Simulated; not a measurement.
Space group P-3m1 (No. 164). a = 3.203 Å, b = 3.203 Å, c = 5.300 Å, α = 90.00°, β = 90.00°, γ = 120.00°
```json
{"atom": "Li", "site": "2d", "symmetry": "3m.", "x": "0.6667", "y": "0.3333", "z": "0.3667"}
{"atom": "Mn", "site": "1a", "symmetry": "-3m.", "x": "0.0000", "y": "0.0000", "z": "0.0000"}
{"atom": "O", "site": "2d", "symmetry": "3m.", "x": "0.3333", "y": "0.6667", "z": "0.2466"}
```

Equation of state of this Li$_{2}$MnO$_{2}$ structure (not necessarily the ground state), with shape and atoms relaxed at each volume where symmetry leaves them free. Level of theory: DFT PBE, scalar-relativistic, plane waves, PAW.

Cutoff 420 eV; k points 12×12×6 on the computed 5-atom cell (Γ-centred); Gaussian smearing, width 0.02 eV; collinear spin.

```tsv
V (Å³/atom)	E − E(largest V) (meV/atom)	P (GPa)	gap on mesh (eV)
8.288	30.37	17.75	0.73
8.571	4.09	12.19	0.87
8.854	-13.12	7.46	0.99
9.136	-22.63	3.44	1.10
9.419	-25.56	0.00	1.20
9.701	-22.95	-2.90	1.29
9.984	-15.62	-5.32	1.37
10.361	0.00	-7.84	1.29
```

Question: Fit a third-order Birch–Murnaghan equation to E(V).

Answer: V0 = 9.42 Å³/atom, B0 = 104 GPa, B0' = 4.6.

The cell holds one magnetic atom, so it can only be ferromagnetic; an antiferromagnetic order may lie lower.

Cost: 8 runs of about 19 core-minutes in all, on Intel Xeon Processor @ 2.50GHz (Skylake/Cascade Lake) (shared hosts).